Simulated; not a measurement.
A relaxation computed with an electronic-structure code, from input to last step.

```yaml
crystal:
  lattice:
    - [-1.83855, 1.83855, 3.0941]
    - [1.83855, -1.83855, 3.0941]
    - [1.83855, 1.83855, -3.0941]
  atoms:
    - { symbol: "Y", position: [0.0, 0.0, 0.0] }
    - { symbol: C, position: [0.3951, 0.3951, 0.0] }
    - { symbol: C, position: [0.6049, 0.6049, 0.0] }
basis:
  ecutwfc: 420
kpoints:
  mp_grid: { grid: [16, 16, 16] }
hamiltonian:
  xc: pbesol
scf:
  occupations: { method: gaussian, width: 0.1 }
output:
  forces: true
  stress: true
  eigenvalues: true
relax:
  adjacent_minimum: "off"
  f_tol: 0.005
  max_steps: 80
  cell: { stress_tol: 0.05 }
```

```bash
dft run input.yaml --threads 1 --pin off --max-ram 2560MiB --backend cpu --events-out ev --progress --plain --runs-dir out
```

All numbers below come from DFT PBEsol, scalar-relativistic, plane waves, PAW.

Of 8 frames 7 are shown, positions in Å and forces in eV/Å; the SCF threshold varies from step to step. Steps run on the plane waves of an earlier cell, with a Pulay correction in the pressure. The basis is chosen afresh for the last frame, the zero of the energies, and at times for earlier ones too; energy and pressure step there, also at an unchanged geometry. The mark taken_back stands on steps that the optimiser undid.

```xyz
3
Lattice="-1.8385 1.8385 3.0941 1.8385 -1.8385 3.0941 1.8385 1.8385 -3.0941" Properties=species:S:1:pos:R:3:forces:R:3 pbc="T T T" step=1 free_energy_over_end_meV_per_atom=6.21 pressure_GPa=-3.57
Y     0.0000    0.0000    0.0000    0.0000    0.0000    0.0000
C     0.0000    0.0000    2.4450    0.0000    0.0000   -0.1668
C     0.0000    0.0000    3.7432    0.0000    0.0000    0.1668
3
Lattice="-1.7816 1.7816 3.0513 1.7816 -1.7816 3.0513 1.7816 1.7816 -3.0513" Properties=species:S:1:pos:R:3:forces:R:3 pbc="T T T" step=2 free_energy_over_end_meV_per_atom=7.67 pressure_GPa=5.32 taken_back
Y     0.0000    0.0000    0.0000    0.0000    0.0000    0.0000
C     0.0000    0.0000    2.4017    0.0000    0.0000    0.0882
C     0.0000    0.0000    3.7009    0.0000    0.0000   -0.0882
3
Lattice="-1.8141 1.8141 3.0765 1.8141 -1.8141 3.0765 1.8141 1.8141 -3.0765" Properties=species:S:1:pos:R:3:forces:R:3 pbc="T T T" step=3 free_energy_over_end_meV_per_atom=-0.53 pressure_GPa=-0.24
Y     0.0000    0.0000    0.0000    0.0000    0.0000    0.0000
C     0.0000    0.0000    2.4268    0.0000    0.0000   -0.0185
C     0.0000    0.0000    3.7263    0.0000    0.0000    0.0185
3
Lattice="-1.8117 1.8117 3.0761 1.8117 -1.8117 3.0761 1.8117 1.8117 -3.0761" Properties=species:S:1:pos:R:3:forces:R:3 pbc="T T T" step=4 free_energy_over_end_meV_per_atom=-0.62 pressure_GPa=0.03
Y     0.0000    0.0000    0.0000    0.0000    0.0000    0.0000
C     0.0000    0.0000    2.4263    0.0000    0.0000   -0.0018
C     0.0000    0.0000    3.7260    0.0000    0.0000    0.0018
3
Lattice="-1.8118 1.8118 3.0763 1.8118 -1.8118 3.0763 1.8118 1.8118 -3.0763" Properties=species:S:1:pos:R:3:forces:R:3 pbc="T T T" step=5 free_energy_over_end_meV_per_atom=-0.62 pressure_GPa=0.00
Y     0.0000    0.0000    0.0000    0.0000    0.0000    0.0000
C     0.0000    0.0000    2.4265    0.0000    0.0000   -0.0005
C     0.0000    0.0000    3.7262    0.0000    0.0000    0.0005
3
Lattice="-1.8118 1.8118 3.0763 1.8118 -1.8118 3.0763 1.8118 1.8118 -3.0763" Properties=species:S:1:pos:R:3:forces:R:3 pbc="T T T" step=6 free_energy_over_end_meV_per_atom=0.00 pressure_GPa=-0.06
Y     0.0000    0.0000    0.0000    0.0000    0.0000    0.0000
C     0.0000    0.0000    2.4265    0.0000    0.0000   -0.0020
C     0.0000    0.0000    3.7262    0.0000    0.0000    0.0020
3
Lattice="-1.8114 1.8114 3.0760 1.8114 -1.8114 3.0760 1.8114 1.8114 -3.0760" Properties=species:S:1:pos:R:3:forces:R:3 pbc="T T T" step=8 free_energy_over_end_meV_per_atom=0.00 pressure_GPa=0.00
Y     0.0000    0.0000    0.0000    0.0000    0.0000    0.0000
C     0.0000    0.0000    2.4261    0.0000    0.0000    0.0000
C     0.0000    0.0000    3.7259    0.0000    0.0000    0.0000
```

Time: 92 s on 1 thread of Arm Neoverse V2, on a shared host, peak memory 0.48 GiB.